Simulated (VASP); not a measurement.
NaCl: single point with PBEsol

NaCl:

```
Na Cl
1.0
     2.99811    0.00000    0.00000
     0.00000    2.99811    0.00000
     0.00000    0.00000    2.99811
Na Cl
1 1
Direct
  0.00000 0.00000 0.00000
  0.50000 0.50000 0.50000
```

Measurements of this composition are mostly on another form, of space group No. 225.

```yaml
Program: VASP 6.6.1
Task: single point
Functional: PBEsol
Potentials_or_basis: VASP PAW PBE potentials, release 64 (Na_pv, Cl)
Cutoff: 520 eV
k_mesh: 8 × 8 × 8
Occupations: gaussian, width 0.01 eV
Spin: no spin polarisation
Dipole_correction: no
Further_INCAR_settings: ALGO = Normal; EDIFF = 1e-07; NBANDS = 14
```

```
Pressure               : 32.3 GPa
Band gap on the k mesh : 4.70 eV, direct
```

Levels at points of the mesh, in eV from the valence-band top:
| k point | band 4 | band 5 | band 6 | band 7 | band 8 | band 9 | band 10 | band 11 |
| --- | --- | --- | --- | --- | --- | --- | --- | --- |
| (0.00, 0.00, 0.00) | -15.84 | -1.04 | -1.04 | -1.04 | 6.09 | 7.21 | 7.21 | 17.44 |
| (0.50, 0.00, 0.00) | -14.63 | -5.81 | -0.62 | -0.62 | 8.44 | 9.66 | 12.22 | 12.57 |
| (0.50, 0.50, 0.00) | -13.98 | -4.51 | -4.51 | 0.00 | 4.70 | 10.48 | 12.84 | 12.84 |
| (0.50, 0.50, 0.50) | -13.10 | -3.92 | -3.92 | -3.92 | 6.48 | 6.48 | 6.48 | 15.58 |

Wall time 3.8 s on 1 thread of Intel(R) Xeon(R) 6975P-C (Granite Rapids) (shared host), peak memory 0.13 GiB.

Caveat: the pressure on the cell as given is tens of GPa; the PAW data sets were made with another functional, which shifts forces and pressure a little. A k mesh can miss the band edges.
